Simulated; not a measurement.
# Zincblende GaAs, cell of 2 atoms

What do PBEsol, HSE06 and r²SCAN give for the perfect crystal in this cell, and at what cost?

Program: an electronic-structure code, PAW, plane waves. These are calculated values, not measurements.

### 1 The starting cell

2 atoms (1 Ga, 1 As); a = 4.002 Å, b = 4.002 Å, c = 4.002 Å, α = 60.00°, β = 60.00°, γ = 60.00°.

Plan of the steps: (2) PBEsol single point at a 7×7×7 mesh, on 7 threads of Arm Neoverse-V2; (3) HSE06 single point at a 7×7×7 mesh, on 7 threads of Arm Neoverse-V2; (4) r²SCAN single point at a 7×7×7 mesh, on 7 threads of Arm Neoverse-V2.

Structure file:

```
CELL_PARAMETERS angstrom
0.00000 2.83000 2.83000
2.83000 0.00000 2.83000
2.83000 2.83000 0.00000
ATOMIC_POSITIONS crystal
Ga 0.00000 0.00000 0.00000
As 0.25000 0.25000 0.25000
```

### 2 PBEsol single point

in.yaml reads:

```yaml
crystal:
  lattice:
    - [0.000000, 2.830000, 2.830000]
    - [2.830000, 0.000000, 2.830000]
    - [2.830000, 2.830000, 0.000000]
  atoms:
    - { symbol: Ga, position: [0.000000, 0.000000, 0.000000] }
    - { symbol: As, position: [0.250000, 0.250000, 0.250000] }
kpoints:
  mp_grid: { grid: [7, 7, 7] }
  band_path: { path: [VBM, CBM], npoints: 2 }
hamiltonian:
  xc: pbesol
scf:
  occupations: { method: fermi_dirac, width: 0.01 }
output:
  forces: true
  eigenvalues: true
  stress: true
  populations: true
```

### 3 HSE06 single point

Edit in.yaml of step 2 so:

```diff
@@ -12,3 +12,3 @@
 hamiltonian:
-  xc: pbesol
+  xc: hse06
 scf:
@@ -18,3 +18,2 @@
   eigenvalues: true
-  stress: true
   populations: true
```

### 4 Single point with r²SCAN

Edit in.yaml of step 3 so:

```diff
@@ -12,3 +12,3 @@
 hamiltonian:
-  xc: hse06
+  xc: r2scan
 scf:
```

Before running it: what results should come out? Wanted: for each run, top filled to lowest empty; gap over the zone; energy; pressure.

As calculated:

```
 level                     time  top filled to lowest empty (eV)  gap over the zone (eV)  energy (eV/atom)  pressure (GPa)
PBEsol    2.3 s (7 CPU threads)                             0.42                    0.42        -4278.4243           -0.06
 HSE06  5.5 min (7 CPU threads)                             1.38                    1.38        -4320.7985               -
r²SCAN    1.7 s (7 CPU threads)                             0.99                    0.99        -4327.8748               -
```

**Reading.** At the same k points, PBEsol gives a spacing 0.97 eV smaller and r²SCAN gives a spacing 0.40 eV smaller than the 1.38 eV of HSE06. Against the measured gap of GaAs, 1.412 eV (direct; 300 K; “Evidence of valence band perturbations in GaAsN/GaAs(001): A combined variable-angle spectroscopic ellipsometry and modulated photoreflectance investigation”, 2008, arxiv:0805.2212), the PBEsol 0.42 eV is off by -70.6 %. 3 values of this kind are on record (1.412 to 1.51 eV); this one was drawn at random among those near their median, those with a stated uncertainty first. Other levels miss it by -2 % (HSE06), -30 % (r²SCAN). The calculated gaps hold no lattice vibrations or excitons. Exact exchange costs time: HSE06 ran about 140 times as long as PBEsol on the same kind of device. Spin–orbit coupling is left out, which matters for the band edges of the heavier elements here.

**Sources of the measured values.**

From “Evidence of valence band perturbations in GaAsN/GaAs(001): A combined variable-angle spectroscopic ellipsometry and modulated photoreflectance investigation”, 2008, arxiv:0805.2212, for a bulk crystal of GaAs at 300 K: band gap 1.412 ± 0.01 eV (direct).
